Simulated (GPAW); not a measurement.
ZrS2:

```
CELL_PARAMETERS angstrom
3.69138 0.00000 0.00000
-1.84569 3.19683 0.00000
0.00000 0.00000 6.04108
ATOMIC_POSITIONS crystal
Zr 0.00000 0.00000 0.00000
S 0.33333 0.66667 0.23791
S 0.66667 0.33333 0.76209
```

The cell is a database's computed one.

- Program: GPAW 26.7.0
- Task: relaxation of cell and atoms
- Functional: revPBE
- Dispersion: D4
- Potentials or basis: the program's PAW data sets (release 1.2.1) made for this functional
- Cutoff: 600 eV
- Basis: pw
- k mesh: 8 × 8 × 5
- Occupations: fermi-dirac, width 0.05 eV
- Spin: no spin polarisation

At the start: pressure -2.1 GPa; volume 23.76 Å³/atom.

Question: Where does the relaxation end?

Answer: Over 12 steps the energy falls by 14.4 meV/atom and the volume is 21.69 Å³/atom (-8.7 %); space group P-3m1 (No. 164, to 0.05 Å).

The path:
| step | energy change (eV) | largest force (eV/Å) | pressure (GPa) | volume (Å³) |
| --- | --- | --- | --- | --- |
| 1 | 0.0000 | 0.0480 | -2.06 | 71.29 |
| 2 | -0.0038 | 0.0880 | -1.71 | 70.98 |
| 3 | -0.0151 | 0.2893 | 0.25 | 69.12 |
| 4 | -0.0175 | 0.2766 | 0.38 | 68.79 |
| 5 | -0.0261 | 0.0779 | 0.28 | 67.39 |
| 6 | -0.0274 | 0.0132 | -0.04 | 67.34 |
| 7 | -0.0296 | 0.0705 | -0.54 | 67.28 |
| 8 | -0.0327 | 0.1422 | -0.96 | 66.99 |
| 9 | -0.0377 | 0.2024 | -1.23 | 66.14 |
| 10 | -0.0412 | 0.1592 | -0.90 | 65.39 |
| 11 | -0.0431 | 0.0448 | -0.28 | 65.09 |
| 12 | -0.0432 | 0.0002 | -0.02 | 65.06 |

Final structure:
```xyz
3
Lattice="3.6330 0.0000 0.0000 -1.8165 3.1463 0.0000 0.0000 0.0000 5.6920" Properties=species:S:1:pos:R:3 pbc="T T T"
Zr    0.0000    0.0000    0.0000
S     0.0000    2.0975    1.4591
S     1.8165    1.0487    4.2329
```

Caveat: the real-space grid changes only in steps as the cell moves.

The revPBE+D4 cell relaxation behind this (3 atoms in its input) took 18 min on one thread of Arm Neoverse V1. The host was shared with other jobs.
